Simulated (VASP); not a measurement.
# What a plain VASP input misses: band structure

Plain means here: the program's defaults. The error is the difference from a run with the tightest settings of the same material.

| Material | Functional | Tolerance | Band energies at the path's corners: error (eV) | Gap on the path: error (eV) | Worst error over its tolerance |
|---|---|---|---|---|---|
| AlP (F-43m) | TB-mBJ | band energies at the path's corners within 0.006 eV; gap on the path within 0.003 eV | 0.0457 | 0.0211 | 7.6 |
| AgCl (Fm-3m) | LDA | band energies at the path's corners within 0.02 eV; gap on the path within 0.01 eV | 0.034 | 0.025 | 2.5 |
| PbSe (Fm-3m) | TB-mBJ | band energies at the path's corners within 0.006 eV; gap on the path within 0.003 eV | 0.0253 | 0.0265 | 8.8 |
| SiO₂ (P4_2/mnm) | PBEsol | band energies at the path's corners within 0.1 eV; gap on the path within 0.05 eV | 0.02 | 0.020 | 0.39 |
| Li₂Se (Fm-3m) | AM05 | band energies at the path's corners within 0.02 eV; gap on the path within 0.01 eV | 0.015 | 0.005 | 0.72 |
| KCl (Fm-3m) | r2SCAN | band energies at the path's corners within 0.02 eV; gap on the path within 0.01 eV | 0.013 | 0.003 | 0.64 |
| KNbO₃ (Pm-3m) | PBE | band energies at the path's corners within 0.02 eV; gap on the path within 0.01 eV | 0.019 | 0.018 | 1.8 |
| PbTiO₃ (Pm-3m) | PBE | band energies at the path's corners within 0.02 eV; gap on the path within 0.01 eV | 0.010 | 0.009 | 0.91 |
| PbTe (Fm-3m) | TB-mBJ | band energies at the path's corners within 0.006 eV; gap on the path within 0.003 eV | 0.0166 | 0.0199 | 6.6 |
| InP (F-43m) | TB-mBJ | band energies at the path's corners within 0.02 eV; gap on the path within 0.01 eV | 0.056 | 0.056 | 5.6 |

6 of the 10 plain inputs miss the tolerance; the largest miss is PbSe (Fm-3m), at 8.8 times it.

Wall time of the runs: PBEsol relaxation (6 atoms), 19 min; PBE relaxation (2 runs, 5 atoms), 19 min each; AM05 relaxation (3 atoms), 27 min; TB-mBJ relaxation (4 runs, 2 atoms), 18 to 50 min each; LDA relaxation with spin-orbit coupling (2 atoms), 37 min; r2SCAN relaxation (2 atoms), 52 min. They ran on one MPI rank of various AMD EPYC and Intel Xeon processors. Launch command of the longest: `mpirun -np 1 vasp_std > vasp.out`. The times give a sense of scale, and aren't a controlled comparison. The hosts were shared with other jobs, which can slow a run.
